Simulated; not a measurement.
Geometry optimisation: input, command and trajectory.

```yaml
crystal:
  lattice:
    - [3.3758021889, 0.0, 0.0]
    - [-1.6879010944, 2.9235304538, 0.0]
    - [0.0, 0.0, 6.6648115258]
  atoms:
    - { symbol: Al, position: [0.0, 0.0, 0.0079423609] }
    - { symbol: Ag, position: [0.3333333333, 0.6666666667, 0.543041841] }
    - { symbol: S, position: [0.3333333333, 0.6666666667, 0.1927505245] }
    - { symbol: S, position: [0.6666666667, 0.3333333333, 0.8012652733] }
basis:
  ecutwfc: 420
kpoints:
  mp_grid: { grid: [9, 9, 4] }
hamiltonian:
  xc: pbe
scf:
  occupations: { method: gaussian, width: 0.02 }
output:
  forces: true
  stress: true
  eigenvalues: true
relax:
  adjacent_minimum: "off"
  f_tol: 0.01
  max_steps: 30
  cell: { stress_tol: 0.1, fix: [volume] }
```

```bash
dft run input.yaml --threads 1 --pin off --max-ram 2560MiB --backend cpu --events-out ev --progress --plain --runs-dir out
```

Level of theory: DFT PBE, scalar-relativistic, plane waves, PAW.

The volume is held at 0.88 times that of the relaxed cell.

Of 5 frames 4 are shown, positions in Å and forces in eV/Å; the SCF threshold varies from step to step. Steps run on the plane waves of an earlier cell, with a Pulay correction in the pressure. The basis is chosen afresh for the last frame, the zero of the energies, and at times for earlier ones too; energy and pressure step there, also at an unchanged geometry.

```xyz
4
Lattice="3.3758 0.0000 0.0000 -1.6879 2.9235 0.0000 0.0000 0.0000 6.6648" Properties=species:S:1:pos:R:3:forces:R:3 pbc="T T T" step=1 free_energy_over_end_meV_per_atom=0.49 pressure_GPa=13.14
Al    0.0000    0.0000    0.0529    0.0000    0.0000   -0.0471
Ag    0.0000    1.9490    3.6193    0.0000    0.0000    0.0078
S     0.0000    1.9490    1.2846    0.0000    0.0000    0.1483
S     1.6879    0.9745    5.3403    0.0000    0.0000   -0.1091
4
Lattice="3.3633 0.0000 0.0000 -1.6817 2.9127 0.0000 0.0000 0.0000 6.7144" Properties=species:S:1:pos:R:3:forces:R:3 pbc="T T T" step=2 free_energy_over_end_meV_per_atom=0.15 pressure_GPa=12.71
Al    0.0000    0.0000    0.0535    0.0000    0.0000   -0.0182
Ag    0.0000    1.9418    3.6422    0.0000    0.0000    0.0022
S     0.0000    1.9418    1.3058    0.0000    0.0000   -0.0552
S     1.6817    0.9709    5.3723    0.0000    0.0000    0.0712
4
Lattice="3.3679 0.0000 0.0000 -1.6839 2.9167 0.0000 0.0000 0.0000 6.6962" Properties=species:S:1:pos:R:3:forces:R:3 pbc="T T T" step=3 free_energy_over_end_meV_per_atom=0.00 pressure_GPa=12.86
Al    0.0000    0.0000    0.0526    0.0000    0.0000   -0.0136
Ag    0.0000    1.9445    3.6342    0.0000    0.0000   -0.0004
S     0.0000    1.9445    1.2984    0.0000    0.0000    0.0085
S     1.6839    0.9722    5.3603    0.0000    0.0000    0.0055
4
Lattice="3.3679 0.0000 0.0000 -1.6839 2.9167 0.0000 0.0000 0.0000 6.6961" Properties=species:S:1:pos:R:3:forces:R:3 pbc="T T T" step=5 free_energy_over_end_meV_per_atom=0.00 pressure_GPa=12.85
Al    0.0000    0.0000    0.0523    0.0000    0.0000   -0.0067
Ag    0.0000    1.9445    3.6343    0.0000    0.0000   -0.0011
S     0.0000    1.9445    1.2986    0.0000    0.0000    0.0041
S     1.6839    0.9722    5.3604    0.0000    0.0000    0.0037
```

It took 28 s on 1 thread of Arm Neoverse V1, on a shared host, peak memory 0.38 GiB.